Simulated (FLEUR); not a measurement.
# Sb (Pm-3m) in FLEUR: a series of runs, part 2 of 2

FLEUR MaX-R8.1 (later development tree).

## Step 5: Equation of state, r2SCAN, 31.55 Å³/atom

Contents of inp.xml:

```xml
<?xml version="1.0" encoding="UTF-8" standalone="no"?>
<fleurInput fleurInputVersion="0.39">
   <comment>
      Sb                                                                                                  
   </comment>
   <calculationSetup>
      <cutoffs Kmax="4.1" Gmax="12.7" GmaxXC="12.7" numbands="0"/>
      <scfLoop itmax="80" minDistance="0.0001" maxIterBroyd="30" imix="Anderson" alpha="0.05" precondParam="0.0" spinf="2.0" sdNocoIR="T"/>
      <coreElectrons ctail="F" frcor="F" kcrel="0" coretail_lmax="0"/>
      <xcFunctional name="LibXC" relativisticCorrections="F">
         <LibXCName exchange="mgga_x_r2scan" correlation="mgga_c_r2scan"/>
         <AuxGGA exchange="117" correlation="130"/>
      </xcFunctional>
      <magnetism jspins="1"/>
      <soc l_soc="F" theta="0.0" phi="0.0" spav="F"/>
      <expertModes spex="0" secvar="F"/>
      <geometryOptimization l_f="F" forcealpha="1.0" forcemix="BFGS" epsdisp="0.00001" epsforce="0.00001"/>
      <ldaU l_linMix="F" mixParam="0.05" spinf="1.0"/>
   </calculationSetup>
   <cell>
      <bzIntegration valenceElectrons="21.0" mode="hist" fermiSmearingEnergy="0.00183747">
         <kPointListSelection listName="default-1"/>
         <!-- k-points included here -->
         <xi:include xmlns:xi="http://www.w3.org/2001/XInclude" href="kpts.xml"> </xi:include>
      </bzIntegration>
      <!-- symmetry operations included here -->
      <xi:include xmlns:xi="http://www.w3.org/2001/XInclude" href="sym.xml"> </xi:include>
      <bulkLattice scale="1.0000000000">
         <bravaisMatrix>
            <row-1>    5.9715345537360003     0.0000000000000000     0.0000000000000000</row-1>
            <row-2>    0.0000000000000000     5.9715345537360003     0.0000000000000000</row-2>
            <row-3>    0.0000000000000000     0.0000000000000000     5.9715345537360003</row-3>
         </bravaisMatrix>
      </bulkLattice>
   </cell>
   <atomSpecies>
      <species name="Antimony (Sb)" element="Sb" atomicNumber="51">
         <mtSphere radius="2.66" gridPoints="879" logIncrement="0.015"/>
         <atomicCutoffs lmax="10" lnonsphr="10"/>
         <electronConfig flipSpins="F">
            <coreConfig>(1s1/2) (2s1/2) (2p1/2) (2p3/2) (3s1/2) (3p1/2) (3p3/2) (4s1/2) (3d3/2) (3d5/2)</coreConfig>
            <valenceConfig>(4p1/2) (4p3/2) (5s1/2) (4d3/2) (4d5/2) (5p1/2) (5p3/2)</valenceConfig>
            <stateOccupation state="(5p1/2)" spinUp="0.500000" spinDown="0.500000"/>
            <stateOccupation state="(5p3/2)" spinUp="1.000000" spinDown="1.000000"/>
         </electronConfig>
         <energyParameters s="5" p="5" d="5" f="4"/>
         <lo type="SCLO" l="1" n="4" eDeriv="0"/>
         <lo type="SCLO" l="1" n="4" eDeriv="1"/>
         <lo type="SCLO" l="2" n="4" eDeriv="0"/>
         <lo type="SCLO" l="2" n="4" eDeriv="1"/>
         <lo type="SCLO" l="0" n="5" eDeriv="2"/>
         <lo type="SCLO" l="3" n="4" eDeriv="2"/>
      </species>
   </atomSpecies>
   <atomGroups>
      <atomGroup species="Antimony (Sb)">
         <relPos label="                   1">.0000000000 .0000000000 .0000000000</relPos>
         <force calculate="T" relaxXYZ="TTT"/>
      </atomGroup>
   </atomGroups>
   <output dos="F" band="F" slice="F">
      <checks vchk="F" cdinf="F"/>
      <bandDOS minEnergy="-.5*Htr" maxEnergy="0.5*Htr" sigma="0.015" storeEVData="T"/>
      <vacuumDOS vacdos="F" integ="F" star="F" nstars="0" locx1="0.0" locy1="0.0" locx2="0.0" locy2="0.0" nstm="0" tworkf="0.0"/>
      <unfoldingBand unfoldBand="F" supercellX="1" supercellY="1" supercellZ="1"/>
      <plotting iplot="0" polar="F">
         <plot TwoD="T" vec1="  1.0  0.0  0.0" vec2="  0.0  1.0  0.0" vec3="  0.0  0.0  1.0" zero="  0.0  0.0  0.0" file="plot"/>
      </plotting>
      <chargeDensitySlicing numkpt="0" minEigenval="0.0" maxEigenval="0.0" nnne="0" pallst="F"/>
      <specialOutput eonly="F"/>
      <moessbauerParams electricFieldGradient="T" isomerShift="T" coreHyperfine="T" valenceHyperfine="T"/>
      <magneticCircularDichroism mcd="F" energyLo="-10.0" energyUp="0.0"/>
   </output>
  <!-- We include the file relax.xml here to enable relaxations (see documentation) -->
  <xi:include xmlns:xi="http://www.w3.org/2001/XInclude" href="relax.xml"> <xi:fallback/> </xi:include>
</fleurInput>
```

Launch:

```
inpgen -f crystal.txt -profile fastHighL
# inp.xml edited to the form shown
fleur_MPI
```

It took 18 s on 1 thread of Arm Neoverse V1, shared host; peak memory 0.09 GiB.

It converged, with:

- Free energy: -176428.7124 eV
- Band gap on the k mesh: none (metal or under the smearing width)
- Valence electrons inside the program's atomic spheres: Sb 19.03 (radii Sb 2.66 bohr)

Caveat: the meta-GGA is that of a development version, with a GGA for the radial functions and cores and without core tails.

## Step 6: Equation of state, r2SCAN, 32.82 Å³/atom (volume scaled by 1.04)

inp.xml, as its differences from that of step 5:

```diff
@@ -27,3 +27,3 @@
       <xi:include xmlns:xi="http://www.w3.org/2001/XInclude" href="sym.xml"> </xi:include>
-      <bulkLattice scale="1.0000000000">
+      <bulkLattice scale="1.0131594038">
          <bravaisMatrix>
```

Potentials or basis: all-electron, FLAPW.

Launch:

```
inpgen -f crystal.txt -profile fastHighL
# inp.xml edited to the form shown
fleur_MPI
```

Run time: 18 s. Hardware: 1 thread of Arm Neoverse V1, shared host; peak memory 0.09 GiB.

It converged, with:

| Quantity | Value |
| --- | --- |
| Free energy | -176428.6799 eV |
| Band gap on the k mesh | none (metal or under the smearing width) |
| Valence electrons inside the program's atomic spheres | Sb 19.00 (radii Sb 2.66 bohr) |

Caveat: the meta-GGA is that of a development version, with a GGA for the radial functions and cores and without core tails.

## Step 7: Equation of state, r2SCAN, 33.45 Å³/atom (volume scaled by 1.06)

inp.xml, as its differences from that of step 6:

```diff
@@ -27,3 +27,3 @@
       <xi:include xmlns:xi="http://www.w3.org/2001/XInclude" href="sym.xml"> </xi:include>
-      <bulkLattice scale="1.0131594038">
+      <bulkLattice scale="1.0196128224">
          <bravaisMatrix>
```

Launch:

```
inpgen -f crystal.txt -profile fastHighL
# inp.xml edited to the form shown
fleur_MPI
```

It took 19 s on 1 thread of Arm Neoverse V1, shared host; peak memory 0.09 GiB.

The run converged. Its results:

| Quantity | Value |
| --- | --- |
| Free energy | -176428.6591 eV |
| Band gap on the k mesh | none (metal or under the smearing width) |
| Valence electrons inside the program's atomic spheres | Sb 18.99 (radii Sb 2.66 bohr) |

Caveat: the meta-GGA is that of a development version, with a GGA for the radial functions and cores and without core tails.

## Step 8: Equation of state, r2SCAN

Potentials or basis: all-electron, FLAPW.

No new run: the results of the series are fitted here.

What came out:

```
Equilibrium volume : 29.69 Å³/atom (rough: see the caveat)
Bulk modulus       : 62 GPa (rough)
```

Energy against volume, from the lowest point:
```csv
volume (Å³/atom),energy (meV/atom)
29.661,0.00
30.292,2.22
31.554,20.11
32.817,52.58
33.448,73.31
```

Caveat: the minimum lies near or beyond the end of the volumes run; the meta-GGA is that of a development version, with a GGA for the radial functions and cores and without core tails. The run has no spin-orbit coupling, so splittings on Sb are missing.
